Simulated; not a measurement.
**Si: the effect of functional**

Si:

```
CELL_PARAMETERS angstrom
-1.60493 1.60493 1.30249
1.60493 -1.60493 1.30249
1.60493 1.60493 -1.30249
ATOMIC_POSITIONS crystal
Si 0.00000 0.00000 0.00000
```

This isn't the form of Si at room conditions, which is diamond.

The cell isn't the ideal one: volume scaled by 0.96.

Alike in all runs:

* Program: an electronic-structure code
* Task: single point
* Potentials or basis: built-in PAW
* k mesh: 13 × 13 × 13
* Occupations: fermi-dirac, width 0.05 eV
* Spin: no spin polarisation

```tsv
functional	cutoff	pressure (GPa)
LDA	420 eV (not typed: the program's choice for these potentials)	4.1
PBEsol	420 eV (not typed: the program's choice for these potentials)	?
r2SCAN	500 eV (not typed: the program's choice for these potentials)	4.1
```

What does the run with functional PBEsol give?

Pressure 5.5 GPa.

Caveats: the PAW data sets come from PBE, with cores solved anew for the run's functional, which leaves a small shift of forces and pressure.

Runs at the PBE level aren't shown here.

Wall-clock times: LDA single point, 4.8 s; PBEsol single point, 5.4 s; r2SCAN single point, 8.3 s. They ran on 2 threads of Intel Xeon at 2.5 GHz (Skylake/Cascade Lake). This isn't a like-for-like benchmark. The hosts were shared with other jobs. The program was a development build.
